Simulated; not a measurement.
# Structure search for AlCo

All numbers below come from an electronic-structure code, DFT PBE, scalar-relativistic, plane waves, PAW. All cells share a 420 eV cutoff and Γ-centred k meshes spaced at most about 0.3 Å⁻¹ (about 0.25 or finer for metals, 2π included). Spin is collinear in cells that carry moments; the others ran without spin or lost their moments.

Energies over the elements count from the elements' standard structures at the same level, with no fitted energy shifts.

Temperature and zero-point effects are left out. The comparison covers the computed candidates alone. The k mesh leaves some 4 meV/atom of noise in the energy of each metallic cell. A magnetic state wasn't ruled out in cells without spin, among them Pm-3m, P6_3/mmc at 12.2 Å³/atom, Fm-3m, P6/mmm at 14.5 Å³/atom. The magnetic state reached may not be the lowest.

Invented guesses and database cells were relaxed alike, and ends that match in structure, energy and magnetic state were merged. ΔE counts from the first row. Coordination counts all near atoms (those within 1.25 times the shortest distance at each site; a plus sign parts nearer from farther groups; a slash parts the counts of unlike sites). The ends were matched against large subsets of the Crystallography Open Database and the Materials Project, so a missing match doesn't prove that a structure is unreported.

```
 #                     reached from                 type and space group  atoms  Å³/atom               coordination  ΔE (meV/atom)  gap on mesh (eV)           moments       in databases                                                checks
 1         a Materials Project cell    caesium chloride, Pm-3m (No. 221)      2     11.6             Al 8+6, Co 8+6              0              0.00              none  Materials Project  no imaginary mode at Γ (other wave vectors untested)
 2                LiPt type (P-6m2)                      P-6m2 (No. 187)      2     12.3             Al 6+6, Co 6+6            265              0.00  parallel, 0.7 μB           no match                                                     -
 3  nickel arsenide type (P6_3/mmc)                   P6_3/mmc (No. 194)      4     12.2               Al 12, Co 12            347              0.00              none           no match                                                     -
 4                      random cell                        Pmmm (No. 47)      4     12.8       Al 10, Co 4+2+4/10+4            510              0.00  parallel, 0.8 μB           no match                                                     -
 5             InCu type (P6_3/mmc)  nickel arsenide, P6_3/mmc (No. 194)      4     14.3                 Al 6, Co 8            566              0.00  parallel, 0.7 μB           no match                                                     -
 6                      random cell                       I4mm (No. 107)      6     13.4    Al 1+8/12, Co 1+8/5+4/9            575              0.00  parallel, 0.8 μB           no match                                                     -
 7                      random cell                        Pmm2 (No. 25)      6     14.9  Al 2+2/10, Co 2+4/4+2/2+6            816              0.00  parallel, 1.0 μB           no match                                                     -
 8                      random cell           rock salt, Fm-3m (No. 225)      2     13.7                 Al 6, Co 6            838              0.00              none           no match                                                     -
 9               CoSn type (P6/mmm)               CoSn, P6/mmm (No. 191)      6     14.5            Al 10, Co 6/6+3            845              0.00              none           no match                                                     -
10                      random cell                     P6/mmm (No. 191)      2     13.9             Al 2+6, Co 2+6           1164              0.00              none           no match                                                     -
```

The lowest: Space group Pm-3m (No. 221), cubic, a = 2.852 Å. Al is surrounded by 8 Co at 2.47 Å and 6 Al at 2.85 Å; around Co lie 8 Al at 2.47 Å and 6 Co at 2.85 Å. Its energy over the elements is −0.59 eV/atom. It lies below the elements, which doesn't yet make it stable against other compounds or structures. Materials Project cells can be hypothetical, and an observed structure of this formula, if there is one, may be missing.

```
Al Co
1.0
     2.85190    0.00000    0.00000
     0.00000    2.85190    0.00000
     0.00000    0.00000    2.85190
Al Co
1 1
Direct
  0.00000 0.00000 0.00000
  0.50000 0.50000 0.50000
```

The second: Space group P-6m2 (No. 187), hexagonal, a = 2.736 Å, c = 3.796 Å. Around Al lie 6 Co at 2.47 Å and 6 Al at 2.74 Å; Co is surrounded by 6 Al at 2.47 Å and 6 Co at 2.74 Å. Counting all near atoms, the first has Al 8+6, Co 8+6 and the second has Al 6+6, Co 6+6. Shaken at random and relaxed again, row 1 came back. Cells without such a test can be saddle points. Some candidate types were left out of the draw beforehand, so a known form may be missing.
